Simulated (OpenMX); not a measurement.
Crystal: HfOs.

```
Os Hf
1.0
     3.23900    0.00000    0.00000
     0.00000    3.23900    0.00000
     0.00000    0.00000    3.23900
Os Hf
1 1
Direct
  0.50000 0.50000 0.50000
  0.00000 0.00000 0.00000
```

```yaml
Program: OpenMX 3.8.5
Task: single point
Functional: PBE
Potentials_or_basis: OpenMX 2013 PBE set, Os7.0-s3p2d2f1, Hf7.0-s3p2d2f1, grid cutoff 400 Ry
k_mesh: 9 × 9 × 9
Occupations: fermi-dirac, width 0.05 eV
Spin: no spin polarisation
```

On this cell: pressure 4.6 GPa; largest force zero by symmetry; band gap on the k mesh none (metal or under the smearing width).

The same run follows on a disturbed copy (atoms moved at random, drawn with an rms of 0.05 Å):

```xyz
2
Lattice="3.2390 0.0000 0.0000 0.0000 3.2390 0.0000 0.0000 0.0000 3.2390" Properties=species:S:1:pos:R:3 pbc="T T T"
Os    1.6268    1.5929    1.5959
Hf   -0.0164   -0.0217   -0.0294
```

Task: What does the disturbed cell give?

Result: The energy (extrapolated to zero smearing) moves by +1.4 meV/atom; pressure 4.6 GPa; largest force 0.228 eV/Å; band gap on the k mesh none (metal or under the smearing width).

Forces on the atoms (eV/Å):
```
Os  -0.210  0.046 -0.053
Hf   0.217 -0.040  0.055
```

Caveats: the basis of atomic orbitals isn't converged, which shifts pressures, moduli and gaps.

Run times: of two timed runs behind this (PBE single point; inputs of 2 atoms), the shorter needed 5.4 min of wall time and the longer 5.9 min, on one thread of Intel Xeon 6975P-C (Granite Rapids). Launch command: `openmx HfOs.dat -nt 1 > HfOs.std`. The hosts were shared with other jobs.
